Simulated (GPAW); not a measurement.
BN:

```xyz
2
Lattice="0.0000 1.8130 1.8130 1.8130 0.0000 1.8130 1.8130 1.8130 0.0000" Properties=species:S:1:pos:R:3 pbc="T T T"
N     0.9065    0.9065    0.9065
B     0.0000    0.0000    0.0000
```

The cell is a database's computed one.

```yaml
Program: GPAW 26.7.0
Task: relaxation of cell and atoms
Functional: PBEsol
Dispersion: D4
Potentials_or_basis: PAW data sets generated in the run's folder for this functional
Cutoff: 800 eV
Basis: pw
k_mesh: 13 × 13 × 13
Occupations: fermi-dirac, width 0.05 eV
Spin: no spin polarisation
```

At the start: pressure -10.7 GPa; volume 5.96 Å³/atom.

Q: Where does the relaxation end?

A: Over 3 steps the energy falls by 4.2 meV/atom and the volume is 5.79 Å³/atom (-2.8 %); space group F-43m (No. 216, to 0.05 Å).

Step by step:
| step | energy change (eV) | largest force (eV/Å) | pressure (GPa) | volume (Å³) |
| --- | --- | --- | --- | --- |
| 1 | 0.0000 | 0.0000 | -10.70 | 11.92 |
| 2 | -0.0049 | 0.0000 | -7.60 | 11.82 |
| 3 | -0.0085 | 0.0000 | 0.19 | 11.58 |

Final structure:
```
N B
1.0
     0.00000    1.79567    1.79567
     1.79567    0.00000    1.79567
     1.79567    1.79567    0.00000
N B
1 1
Direct
  0.25000 0.25000 0.25000
  0.00000 0.00000 0.00000
```

Caveat: the real-space grid changes only in steps as the cell moves.

The PBEsol+D4 cell relaxation behind this (2 atoms in its input) took 4.4 min of wall time on one thread of Intel Xeon at 2.5 GHz (Skylake/Cascade Lake). The host was shared with other jobs, which can slow a run.
